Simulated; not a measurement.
Input and command of a calculation (plane waves; scalar-relativistic PAW potentials unless the input names others):

```yaml
crystal:
  lattice:
    - [4.05412, 0.0, 0.0]
    - [0.0, 4.05412, 0.0]
    - [0.0, 0.0, 4.217938]
  atoms:
    - { symbol: Ba, position: [0.0, 0.0, 0.0] }
    - { symbol: Fe, position: [0.5, 0.5, 0.5], spin: 4.39 }
    - { symbol: O, position: [0.5, 0.0, 0.5], spin: 0.28 }
    - { symbol: O, position: [0.0, 0.5, 0.5], spin: 0.28 }
    - { symbol: F, position: [0.5, 0.5, 0.0] }
basis:
  ecutwfc: 420
  ecutrho_ratio: 1
kpoints:
  mp_grid: { grid: [10, 10, 8] }
hamiltonian:
  xc: pbe
  hubbard: { sites: [{ species: Fe, l: d, u_eff: 5.3 }] }
scf:
  occupations: { method: gaussian, width: 0.01 }
  max_iter: 80
output:
  forces: true
  eigenvalues: true
  stress: true
magnetization:
  spin_polarized: true
```

```bash
dft run input.yaml --threads 2 --pin off --max-ram 5120MiB --backend cpu --events-out ev --progress --plain --runs-dir out
```

Abridged log:
```
Warning: where an SCF of this run starts from atoms to list the orders of its open shells, Fe (site 1, from 0) starts with 4.00 μB on its 3d shell, in the place of the 4.39 μB that the deck gives it: its open shells can hold no more by Hund's first rule. To start from spheres of the given moment, type scf.initial_density.shell_occupations: []
Basis set: ecut = 420 eV, 1343 PW (Γ), exchange–correlation on 40×40×48 points (8 copies of the dense FFT grid, shifted against one another)
Bands: 30, of which v1, the nominal top of the filled ones, is band 23 counted from 1 (22 counted from 0)
Symmetry: 16 space group operations
k-points: 105 of 800
SCF iter   1: F=—  HF=-12380.541670 eV  |F-HF|=—  |Δ(HF+E_count)|=         —  Δρ=1.35e-1 (↑1.02e-1 ↓1.35e-1) dr2=4.00e1  dr2_m=2.55e-1  M=4.479 μB ∫|m|=4.736 μB  β_m=0.30  ethr=3.10e-3  ⟨swp⟩=10.8  Hψ=36003  notcnv=0
spin=Collinear: Resta preconditioning applied to the charge; magnetization (m = ρ↑ − ρ↓) channel mixes plain (no charge-response kernel on spin).
SCF iter   2: F=—  HF=-12375.602216 eV  |F-HF|=—  |Δ(HF+E_count)|=    4.94e0  Δρ=5.11e-2 (↑2.32e-2 ↓5.11e-2) dr2=3.19e0  dr2_m=4.76e-1  M=5.000 μB ∫|m|=5.379 μB  β_m=0.30  ethr=3.10e-3  ⟨swp⟩=4.0  Hψ=17639  notcnv=0  defer=529
SCF iter   3: F=—  HF=-12375.427438 eV  |F-HF|=—  |Δ(HF+E_count)|=   1.75e-1  Δρ=3.01e-2 (↑1.96e-2 ↓3.01e-2) dr2=1.51e0  dr2_m=2.05e-1  M=5.000 μB ∫|m|=5.368 μB  β_m=0.30  ethr=3.10e-3  ⟨swp⟩=2.5  Hψ=10524  notcnv=0  defer=574
SCF iter   4: F=—  HF=-12375.195230 eV  |F-HF|=—  |Δ(HF+E_count)|=   2.32e-1  Δρ=1.60e-2 (↑1.60e-2 ↓1.19e-2) dr2=3.59e-1  dr2_m=4.82e-2  M=4.969 μB ∫|m|=5.315 μB  β_m=1.00  ethr=3.10e-3  ⟨swp⟩=3.3  Hψ=11280  notcnv=0  defer=588
SCF iter   5: F=—  HF=-12375.146266 eV  |F-HF|=—  |Δ(HF+E_count)|=   4.90e-2  Δρ=1.55e-2 (↑6.38e-3 ↓1.55e-2) dr2=2.83e-1  dr2_m=2.25e-2  M=5.000 μB ∫|m|=5.395 μB  β_m=0.30  ethr=7.99e-4  ⟨swp⟩=3.3  Hψ=14550  notcnv=0  defer=597
SCF iter   6: F=—  HF=-12375.113516 eV  |F-HF|=—  |Δ(HF+E_count)|=   3.28e-2  Δρ=4.68e-3 (↑4.50e-3 ↓4.68e-3) dr2=3.75e-2  dr2_m=1.17e-3  M=4.980 μB ∫|m|=5.353 μB  β_m=1.00  ethr=6.29e-4  ⟨swp⟩=3.0  Hψ=11461  notcnv=0  defer=598
SCF iter   7: F=—  HF=-12375.135394 eV  |F-HF|=—  |Δ(HF+E_count)|=   2.19e-2  Δρ=2.76e-3 (↑1.54e-3 ↓2.76e-3) dr2=3.12e-3  dr2_m=2.08e-3  M=5.000 μB ∫|m|=5.381 μB  β_m=0.30  ethr=8.34e-5  ⟨swp⟩=3.0  Hψ=13117  notcnv=0  defer=602
SCF iter   8: F=—  HF=-12375.141692 eV  |F-HF|=—  |Δ(HF+E_count)|=   6.30e-3  Δρ=1.38e-3 (↑1.38e-3 ↓1.02e-3) dr2=1.11e-3  dr2_m=6.47e-4  M=5.000 μB ∫|m|=5.379 μB  β_m=1.00  ethr=6.92e-6  ⟨swp⟩=3.0  Hψ=14436  notcnv=0  defer=600
   ...
SCF iter  11: F=—  HF=-12375.148699 eV  |F-HF|=—  |Δ(HF+E_count)|=   1.39e-3  Δρ=3.71e-4 (↑1.83e-4 ↓3.71e-4) dr2=1.94e-5  dr2_m=4.46e-5  M=5.000 μB ∫|m|=5.380 μB  β_m=0.65  ethr=3.03e-8  ⟨swp⟩=2.6  Hψ=11113  notcnv=0  defer=599
SCF iter  12: F=—  HF=-12375.150589 eV  |F-HF|=—  |Δ(HF+E_count)|=   1.89e-3  Δρ=4.39e-4 (↑1.01e-4 ↓4.39e-4) dr2=8.75e-5  dr2_m=2.75e-5  M=5.000 μB ∫|m|=5.380 μB  β_m=0.78  ethr=3.03e-8  ⟨swp⟩=2.9  Hψ=13489  notcnv=0  defer=599
SCF iter  13: F=—  HF=-12375.150631 eV  |F-HF|=—  |Δ(HF+E_count)|=   4.27e-5  Δρ=2.30e-4 (↑1.45e-4 ↓2.30e-4) dr2=6.45e-5  dr2_m=4.38e-6  M=5.000 μB ∫|m|=5.380 μB  β_m=0.76  ethr=3.03e-8  ⟨swp⟩=2.4  Hψ=11296  notcnv=0  defer=599
SCF iter  14: F=—  HF=-12375.150639 eV  |F-HF|=—  |Δ(HF+E_count)|=   7.72e-6  Δρ=8.91e-5 (↑4.96e-5 ↓8.91e-5) dr2=8.03e-6  dr2_m=8.28e-7  M=5.000 μB ∫|m|=5.380 μB  β_m=0.70  ethr=3.03e-8  ⟨swp⟩=2.0  Hψ=10960  notcnv=0  defer=599
SCF iter  15: F=—  HF=-12375.150639 eV  |F-HF|=—  |Δ(HF+E_count)|=   3.00e-7  Δρ=2.42e-5 (↑9.35e-6 ↓2.42e-5) dr2=2.73e-7  dr2_m=9.59e-8  M=5.000 μB ∫|m|=5.380 μB  β_m=0.84  ethr=1.78e-8  ⟨swp⟩=2.0  Hψ=9154  notcnv=0  defer=599
SCF iter  16: F=—  HF=-12375.150639 eV  |F-HF|=—  |Δ(HF+E_count)|=   4.70e-7  Δρ=1.18e-5 (↑6.17e-6 ↓1.18e-5) dr2=1.10e-7  dr2_m=1.60e-8  M=5.000 μB ∫|m|=5.380 μB  β_m=0.92  ethr=2.22e-10  ⟨swp⟩=14.9  Hψ=36452  notcnv=0
SCF iter  17: F=-12375.150639 eV  HF=-12375.150639 eV  |F-HF|=4.93e-8  |Δ(HF+E_count)|=   8.17e-8  Δρ=6.31e-6 (↑5.01e-6 ↓6.31e-6) dr2=5.23e-8  dr2_m=2.42e-9  M=5.000 μB ∫|m|=5.380 μB  β_m=0.81  ethr=2.22e-10  ⟨swp⟩=4.1  Hψ=21084  notcnv=0
SCF iter  18: F=-12375.150639 eV  HF=-12375.150639 eV  |F-HF|=3.27e-10  |Δ(HF+E_count)|=   9.12e-9  Δρ=1.11e-6 (↑8.29e-7 ↓1.11e-6) dr2=1.47e-9  dr2_m=1.51e-10  M=5.000 μB ∫|m|=5.380 μB  ethr=1.16e-10  ⟨swp⟩=3.0  Hψ=21306  notcnv=0
SCF 1 converged in 18 iterations: F = -12375.150639 eV  dr2 = 1.47e-9
SCF converged after 18 iterations
an eigenvalue changed by more than its tolerance at an iteration that met the thresholds in force, so the SCF went on 1 time: the last check found none over its tolerance
Magnetization: 5.0000 μB (25.0000 up, 20.0000 down)
Absolute magnetization: 5.3802 μB (∫|ρ↑−ρ↓|, with the PAW one-centre terms)
Spin contamination: 0.0046 ħ² per cell (⟨S²⟩ above its minimum at these occupations)
Per-site moments (μB) at R_I (Å): [(0.00230902, 1.18251199), (3.98818837, 0.83616225), (0.25139419, 0.83616225), (0.25139419, 0.83616225), (0.08369478, 0.8699497125)]
Free energy (F): -12375.150639 eV
Harris-Foulkes:  -12375.150639 eV  (|F-HF|=3.27e-10)
Internal energy: -12375.150639 eV  (E = F + TS)
E sigma→0 (E₀):  -12375.150639 eV
Fermi energy:    10.982374 eV
--- Forces (eV/Å), atoms counted from 1 ---
  atom   1  Ba     0.00000000     0.00000000     0.00000000
  atom   2  Fe     0.00000000     0.00000000     0.00000000
  atom   3  O      0.00000000     0.00000000     0.00000000
  atom   4  O      0.00000000     0.00000000     0.00000000
  atom   5  F      0.00000000     0.00000000     0.00000000
--- Stress (GPa, compression-positive) ---
       -1.179435       0.000000       0.000000
        0.000000      -1.179435       0.000000
        0.000000       0.000000      -1.624735
  P = ⅓ Tr σ = -1.3279 GPa (-13.279 kbar)
Occupation matrices written to <dir>
```

**Question.** Find the fault.

**Answer.** The fault is a density cutoff too low for products of the waves, which reach up to 4 times the waves' cutoff (basis.ecutrho_ratio: not typed → 1, the first being the value of the sound run). Setting it back cures it. The log, from which this was withheld above, says: «Warning: basis.ecutrho_ratio = 1 (ecutrho = 420 eV) is below the records' recommended 1680 eV» «settings of this run that can trade accuracy for cost: basis.ecutrho_ratio < 4. Do not mix this run's numbers with those of runs without the same settings; the input reference describes each key» The run converged all the same, with an energy at zero smearing 145 meV/atom below the reference's, pressure -1.33 GPa, largest force 0.000 eV/Å, gap on the mesh 0.20 eV, so convergence alone doesn't show that an input is right. A reference run from the same start on usual settings converged with pressure -0.27 GPa, largest force 0.000 eV/Å, gap on the mesh 0.19 eV.

Time: 36 s on 2 threads of Arm Neoverse V2, with other jobs on the host, peak memory 0.71 GiB.